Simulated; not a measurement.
# SnO: the effect of functional

Crystal: SnO.

```xyz
4
Lattice="3.8639 0.0000 0.0000 0.0000 3.8639 0.0000 0.0000 0.0000 4.9512" Properties=species:S:1:pos:R:3 pbc="T T T"
Sn    1.9319    0.0000    3.7858
Sn    0.0000    1.9319    1.1654
O     0.0000    0.0000    0.0000
O     1.9319    1.9319    0.0000
```

The cell is a database's computed one.

The cell isn't the ideal one: volume scaled by 1.04.

Alike in all runs:

* Program: an electronic-structure code
* Task: single point
* Potentials or basis: all-electron LAPW, scalar-relativistic
* Cutoff: 309 eV (chosen from the basis error)
* Basis error allowed: 0.002 eV/atom
* k mesh: 7 × 7 × 6
* Occupations: fermi-dirac, width 0.05 eV
* Spin: no spin polarisation

| functional | gap on the mesh (eV) | pressure (GPa) | largest force (eV/Å) |
| --- | --- | --- | --- |
| LDA | 0.58 | -6.5 | 0.73 |
| PBEsol | 0.49 | -3.9 | 0.44 |
| r2SCAN | ? | ? | ? |

What does the run with functional r2SCAN give?

gap on the mesh 0.65 eV; pressure -3.9 GPa; largest force 0.65 eV/Å.

Caveats: spin-orbit coupling is left out, which moves the levels of the heavy elements; an odd mesh through Γ misses points on the zone boundary, where band edges often lie.

Wall time of the runs with 4 atoms in the input: PBEsol single point, 14 s on 2 threads of Intel Xeon Platinum 8375C (Ice Lake); LDA single point, 19 s on 2 threads of AMD EPYC 7R43 (Zen 3); r2SCAN single point, 22 s on 2 threads of AMD EPYC 7R43 (Zen 3). Each time covers all that its run computed. The hosts were shared, and the program was a development build.
